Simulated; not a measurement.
**NaHO: normal modes**

The task, for NaHO: relax the cell and get the zone-centre phonons.

Computed with an electronic-structure code (DFT PBEsol, scalar-relativistic, plane waves, PAW, unless a step's input says otherwise).

## (1) Starting point

Symmetry: Cmcm, No. 63, orthorhombic system. The conventional cell has a = 3.369 Å, b = 10.903 Å, c = 3.353 Å, α = 90.00°, β = 90.00°, γ = 90.00°. Around Na (site symmetry m2m) lie 5 O at 2.28 to 2.40 Å. H (site symmetry m2m) has 1 O at 0.97 Å as nearest neighbours. O (site symmetry m2m) has 1 H at 0.97 Å as nearest neighbours.

Structure file:

```cif
data_structure
_symmetry_space_group_name_H-M 'P 1'
_symmetry_Int_Tables_number 1
_cell_length_a 5.7055
_cell_length_b 5.7055
_cell_length_c 3.3531
_cell_angle_alpha 90.000
_cell_angle_beta 90.000
_cell_angle_gamma 145.660
_cell_volume 61.57
loop_
_atom_site_label
_atom_site_type_symbol
_atom_site_fract_x
_atom_site_fract_y
_atom_site_fract_z
_atom_site_occupancy
Na1 Na 0.33931 0.66069 0.25000 1
Na2 Na 0.66069 0.33931 0.75000 1
H1 H 0.04196 0.95804 0.25000 1
H2 H 0.95804 0.04196 0.75000 1
O1 O 0.86953 0.13047 0.75000 1
O2 O 0.13047 0.86953 0.25000 1
```

The structure comes from the Materials Project (structure only).

## (2) A first look at the start

Input file input.yaml:

```yaml
crystal:
  lattice:
    - [1.6842936936, -5.4512584206, 0.0]
    - [1.6842936936, 5.4512584206, 0.0]
    - [0.0, 0.0, 3.3531446]
  atoms:
    - { symbol: Na, position: [0.339311, 0.660689, 0.25] }
    - { symbol: Na, position: [0.660689, 0.339311, 0.75] }
    - { symbol: H, position: [0.04195634, 0.95804366, 0.25] }
    - { symbol: H, position: [0.95804366, 0.04195634, 0.75] }
    - { symbol: O, position: [0.86952565, 0.13047435, 0.75] }
    - { symbol: O, position: [0.13047435, 0.86952565, 0.25] }
basis:
  ecutwfc: 420
kpoints:
  mp_grid: { grid: [6, 6, 6] }
hamiltonian:
  xc: pbesol
scf:
  occupations: { method: gaussian, width: 0.1 }
output:
  forces: true
  stress: true
  eigenvalues: true
```

The run is started by

```
$ dft run input.yaml --threads 2 --pin off --max-ram 5120MiB --backend cpu --events-out ev --progress --plain --runs-dir out
```

Output, shortened:

```text
[...]
SCF converged after 6 iterations
Free energy (F): -4107.650121 eV
[...]
E sigma→0 (E₀):  -4107.650121 eV
Fermi energy:    3.611397 eV
[...]
--- Forces (eV/Å), atoms counted from 1 ---
  atom   1  Na     0.00000000    -0.04295451     0.00000000
  atom   2  Na     0.00000000     0.04295451     0.00000000
  atom   3  H      0.00000000     0.42483875     0.00000000
  atom   4  H      0.00000000    -0.42483875     0.00000000
  atom   5  O      0.00000000     0.34972381     0.00000000
  atom   6  O      0.00000000    -0.34972381     0.00000000
[...]
--- Stress (GPa, compression-positive) ---
        1.117366       0.000000       0.000000
        0.000000       2.780152       0.000000
        0.000000       0.000000       0.833782
  P = ⅓ Tr σ = 1.5771 GPa (15.771 kbar)
--- Band table (eV; the first three rows and the last of 52) ---
  k-point 0: bands = ["-46.5774", "-46.5585", "-18.7911", "-18.7143", "-18.6435", "-18.6405", "-18.5870", "-18.5817", "-15.2910", "-14.7027", "-3.3932", "-1.5943", "1.6132", "1.8262", "1.8846", "2.0898", "5.1330", "10.8067", "10.9731", "13.1294", "13.5607"]
[...]
```

Wall time 1.8 s (2 threads of Arm Neoverse V1, shared host); peak memory 0.35 GiB.

Read-out: pressure 1.6 GPa, largest force 0.42 eV/Å, gap on this mesh 3.04 eV. By this gap the next run takes a mesh of 8×8×8 and a smearing of 0.02 eV.

[end of part 1 of 3]
